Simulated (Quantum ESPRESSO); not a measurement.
**CaNi2 under changes of volume**

One of the cells (15.073 Å³/atom); the others are scaled copies at fixed shape and fractional positions:

```xyz
6
Lattice="0.0000 3.5627 3.5627 3.5627 0.0000 3.5627 3.5627 3.5627 0.0000" Properties=species:S:1:pos:R:3 pbc="T T T"
Ni    2.6720    2.6720    0.8907
Ni    2.6720    0.8907    2.6720
Ni    0.8907    2.6720    2.6720
Ni    0.8907    0.8907    0.8907
Ca    5.3440    5.3440    5.3440
Ca    3.5627    3.5627    3.5627
```

The cell is a database's computed one.

| Quantity | Value |
| --- | --- |
| Program | Quantum ESPRESSO 7.5 |
| Functional | revPBE |
| Dispersion | D3 |
| Potentials or basis | PseudoDojo 0.4.1 SR PBE standard |
| Cutoff | 1333 eV |
| Density cutoff | 5333 eV |
| k mesh | 3 × 3 × 3 |
| Occupations | fermi-dirac, width 0.05 eV |
| Spin | collinear spin, ferromagnetic start |
| Starting moments | [1.0, 1.0, 1.0, 1.0, 0.0, 0.0] μB |

```csv
volume (Å³/atom),energy over the lowest point (meV/atom),pressure (GPa)
14.169,5.43,3.8
14.470,?,?
14.772,0.00,-0.7
15.073,3.17,-2.6
15.375,9.65,-4.2
15.676,19.02,-5.7
15.978,30.95,-7.0
```

Task: What does the run at 14.470 Å³/atom give?

Result: Energy over the lowest point 0.58 meV/atom; pressure 1.4 GPa.

Worked out: A Birch-Murnaghan fit of order 3 (a polynomial in V^(-2/3)) to the other rows has its minimum at 14.66 Å³/atom with B0 = V·E''(V) = 102 GPa and B' = 5.3. It gives 0.58 meV/atom at 14.470 Å³/atom, against the run's 0.58, and -dE/dV = 1.4 GPa, against 1.4.

Energies are extrapolated to zero smearing.

Caveats: all runs use coarse meshes; the potentials were made for another functional, which shifts forces and pressure; pairwise dispersion overbinds metals, which lowers pressure and volume.

Timing: 7 timed runs behind this (revPBE+D3 single point; inputs of 6 atoms) took 2.1 to 2.4 min of wall time each (median 2.3 min), on one thread of Arm Neoverse V2. Launch command: `OMP_NUM_THREADS=1 pw.x -in pw.in > pw.out`. The hosts were shared with other jobs.
